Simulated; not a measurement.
5 insulators computed with a plane-wave code: gaps on the r2SCAN cells, dielectric constants (means over directions) by perturbation theory with PBEsol on its own cells. Computed values for non-magnetic cells; some structures come from databases, others from prototypes and may be hypothetical.

```csv
solid,"gap, HSE06 (eV)",ε∞,ε⁰,principal values of ε⁰
AlN (F-43m),4.55,4.6,8.6,9/9/9
Ga2O3 (corundum),4.62,4.4,15.0,13/13/19
AlN (rocksalt),6.08,5.2,18.4,18/18/18
ZrO2 (fluorite),4.98,5.8,40.7,41/41/41
BaZrO3 (cubic perovskite),4.69,4.9,75.6,76/76/76
```

**How much of each static constant comes from the ions?** ε⁰ − ε∞, and its share of ε⁰: AlN (F-43m) 4.0 (47 %); Ga₂O₃ (corundum) 10.6 (71 %); AlN (rocksalt) 13.2 (72 %); ZrO₂ (fluorite) 34.9 (86 %); BaZrO₃ (cubic perovskite) 70.7 (94 %).

**Which offers the best trade of gap against dielectric constant, by the product E_g × ε⁰?** BaZrO₃ (cubic perovskite) 355; ZrO₂ (fluorite) 203; AlN (rocksalt) 112; Ga₂O₃ (corundum) 69; AlN (F-43m) 39 (eV). BaZrO₃ (cubic perovskite) leads, but its constant rests on a soft mode of 88 cm⁻¹ and hangs on volume and functional; band offsets, defects and phase stability (only zone-centre modes were computed), which decide a real choice, aren't in these numbers.

**How thick may a film of AlN (F-43m) be for an equivalent oxide thickness of 1.0 nm (3.9 for amorphous SiO₂)?** t = EOT × ε⁰/3.9 = 1.0 × 8.6/3.9 = 2.2 nm.

The runs are scalar-relativistic, without spin-orbit coupling.

The meshes of the hybrids are coarse, so their gaps aren't converged to the digits shown.

Timing: 30 timed runs behind this needed 0.42 s to 1.8 min of wall time each (median 5.6 s), on 2 to 4 threads of various Arm Neoverse and Intel Xeon processors. For example: PBE band structure (5 runs, 2 to 10 atoms), 0.42 to 2.5 s each; PBE relaxation (5 runs, 2 to 10 atoms), 1.7 to 15 s each; PBEsol phonon run (5 runs), 3.6 s to 1.8 min each; HSE06 single point (5 runs, 2 to 10 atoms), 13 to 53 s each. Each time covers all that its run computed. The hosts were shared with other jobs. The program was a development build.
